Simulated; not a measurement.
# Nb: the effect of functional

Crystal: Nb.

```xyz
1
Lattice="-1.6640 1.6640 1.6640 1.6640 -1.6640 1.6640 1.6640 1.6640 -1.6640" Properties=species:S:1:pos:R:3 pbc="T T T"
Nb    0.0000    0.0000    0.0000
```

Alike in all runs:

```yaml
Program: an electronic-structure code
Task: band structure
Potentials_or_basis: all-electron LAPW, scalar-relativistic
Basis_error_allowed: 0.001 eV/atom
k_mesh: 11 × 11 × 11
Occupations: fermi-dirac, width 0.05 eV
Spin: no spin polarisation
```

```tsv
functional	cutoff	pressure (GPa)
PBEsol	217 eV (chosen from the basis error)	-7.8
LDA	216 eV (chosen from the basis error)	?
r2SCAN	217 eV (chosen from the basis error)	-3.2
```

**Question.** What does the run with functional LDA give?

**Answer.** Pressure -11.6 GPa.

Runs at the PBE level aren't shown here.

Timing: 3 timed runs behind this took 15 to 18 s of wall time each, on one thread of Intel Xeon at 2.5 GHz (Skylake/Cascade Lake). The hosts were shared, and the program was a development build.
